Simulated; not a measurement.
The system is MgBr2.

```xyz
3
Lattice="3.8100 0.0000 0.0000 -1.9050 3.2996 0.0000 0.0000 0.0000 6.2600" Properties=species:S:1:pos:R:3 pbc="T T T"
Br    1.9050    1.0999    4.6950
Br    0.0000    2.1997    1.5650
Mg    0.0000    0.0000    0.0000
```

Base run:

- Program: an electronic-structure code
- Functional: r2SCAN
- Potentials or basis: all-electron LAPW, scalar-relativistic
- Cutoff: 174 eV
- Density cutoff: 696 eV
- Basis error allowed: 0.002 eV/atom
- k mesh: 8 × 8 × 5
- Occupations: fermi-dirac, width 0.05 eV
- Spin: no spin polarisation

Its results: band gap on the k mesh 5.12 eV, direct; pressure -0.3 GPa; largest force 0.441 eV/Å.

After a change of settings the same cell gave: band gap on the k mesh 3.94 eV, direct; pressure -2.6 GPa; largest force 0.492 eV/Å. Which change was it?
A. functional from r2SCAN to LDA
B. functional from r2SCAN to PBEsol
C. functional from r2SCAN to PBEsol; basis error allowed from 0.002 eV/atom to 0.001 eV/atom

A.

r2SCAN gives the wider gap, since meta-GGAs in the generalised Kohn-Sham scheme recover part of the derivative discontinuity.

Caveats: the cell's inner coordinates are idealised or old, which leaves forces on the atoms.

Not every run made on this cell is shown here.

Wall times with 3 atoms in the input: LDA band structure, 5.8 s; PBEsol band structure, 6.2 s; r2SCAN band structure, 6.6 s; PBEsol single point, 6.8 s. They ran on 2 threads of Arm Neoverse V2 or Intel Xeon 6975P-C (Granite Rapids). Each time covers all that its run computed. The hosts were shared, and the program was a development build.
